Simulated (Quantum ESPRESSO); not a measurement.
ZrSiO4 (Zircon):

```xyz
12
Lattice="-3.3035 3.3035 2.9910 3.3035 -3.3035 2.9910 3.3035 3.3035 -2.9910" Properties=species:S:1:pos:R:3 pbc="T T T"
Zr    0.0000    0.0000    0.0000
Zr    0.0000    3.3035    1.4955
Si    0.0000    0.0000    2.9910
Si    3.3035    0.0000    1.4955
O     2.0885    3.3035    1.0750
O     3.3035   -1.2150    2.5705
O     1.2150    0.0000    4.0660
O     3.3035    1.2150    2.5705
O     2.0885    0.0000    0.4205
O     0.0000    1.2150    1.9160
O     4.5185    0.0000    0.4205
O     3.3035    2.0885   -1.0750
```

* Program: Quantum ESPRESSO 7.5
* Task: single point
* Functional: PBE
* Potentials or basis: SSSP 1.3 efficiency PBE
* Cutoff: 748 eV
* Density cutoff: 5987 eV
* k mesh: 6 × 6 × 6
* Occupations: fermi-dirac, width 0.05 eV
* Spin: no spin polarisation

On this cell: pressure 6.7 GPa; largest force 0.417 eV/Å; band gap on the k mesh 4.74 eV, indirect (least direct gap 4.97 eV).

The same run follows on a disturbed copy (atoms moved at random, drawn with an rms of 0.05 Å):

```
CELL_PARAMETERS angstrom
-3.30350 3.30350 2.99100
3.30350 -3.30350 2.99100
3.30350 3.30350 -2.99100
ATOMIC_POSITIONS crystal
Zr 0.99566 0.99453 0.99486
Zr 0.73653 0.24579 0.49790
Si 0.49394 0.49507 0.00085
Si 0.24482 0.74850 0.50570
O 0.68408 0.49568 0.81706
O 0.24707 0.93549 0.31940
O 0.67973 0.86437 0.18450
O 0.63167 0.93568 0.70006
O 0.07510 0.38991 0.32499
O 0.50851 0.32425 0.19213
O 0.06089 0.75163 0.69304
O 0.14529 0.33006 0.82989
```

Problem. What changes?

Solution. The energy moves by +33.4 meV/atom; pressure 6.6 GPa; largest force 3.317 eV/Å; band gap on the k mesh 4.80 eV, indirect (least direct gap 5.08 eV).

Forces on the atoms (eV/Å):
```
Zr   1.150  0.660  0.000
Zr  -0.507  0.936  0.604
Si  -0.016  1.362  2.507
Si   0.361  0.774  1.322
O    0.719  0.042 -0.988
O    0.109  1.187 -0.902
O    0.008  0.128 -0.187
O    0.176 -2.942 -1.523
O   -0.283 -0.051 -0.359
O   -0.210  0.143 -0.144
O   -1.265  0.029  1.270
O   -0.242 -2.269 -1.600
```

Stress tensor (GPa, compression positive):
```
5.82 0.00 1.27
0.00 7.31 1.01
1.27 1.01 6.76
```

A k mesh can miss the band edges.

Cost: of two timed runs behind this (PBE single point; inputs of 12 atoms), the shorter took 2.8 min of wall time and the longer 9.2 min, on 2 MPI ranks of Arm Neoverse V1. Launch command: `OMP_NUM_THREADS=1 mpirun -n 2 pw.x -nk 2 -in pw.in > pw.out`. The hosts were shared with other jobs, which can slow a run.
